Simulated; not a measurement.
Crystal: EuAl4.

```
CELL_PARAMETERS angstrom
-2.16794 2.16794 5.59596
2.16794 -2.16794 5.59596
2.16794 2.16794 -5.59596
ATOMIC_POSITIONS crystal
Eu 0.00000 0.00000 0.00000
Al 0.38578 0.38578 0.00000
Al 0.61422 0.61422 0.00000
Al 0.25000 0.75000 0.50000
Al 0.75000 0.25000 0.50000
```

The cell is a database's computed one.

Alike in all runs: program unnamed; functional PBEsol; potentials or basis built-in PAW; cutoff 420 eV (not typed: the program's choice for these potentials); k mesh 9 × 9 × 9; occupations fermi-dirac, width 0.05 eV.

The same cell was started in several ways:

```csv
start,free energy over the lowest (meV/atom),net moment (μB),site or absolute moments (μB),gap
no spin polarisation,1371.4,-,-,none (metal or under the smearing width)
"collinear spin, ferromagnetic start of up to 7 μB",0.0,6.95,Eu +6.76; Al -0.01,none (metal or under the smearing width)
"collinear spin, ferromagnetic start of up to 8.5 μB",0.0,6.95,Eu +6.76; Al -0.01,none (metal or under the smearing width)
"collinear spin, random start of up to 3.77 μB",0.0,-6.95,Eu -6.76; Al +0.01,none (metal or under the smearing width)
```

Allowing spin polarisation gains 1371 meV/atom. A still lower state may exist.

Caveats: without U or exact exchange the f levels are misplaced, which can close gaps and shift moments and volumes; spin-orbit coupling is left out, which moves the levels of the heavy elements (some runs).

Time and hardware: 4 timed runs behind this (PBEsol single point; inputs of 5 atoms) took 12 to 37 s of wall time each, on one thread of Intel Xeon at 2.3 GHz. Launch command: `dft run input.yaml --threads 1 --pin off --max-ram 3584MiB --backend cpu --events-out ev --progress --plain --runs-dir out`. The hosts were shared, and the program was a development build.
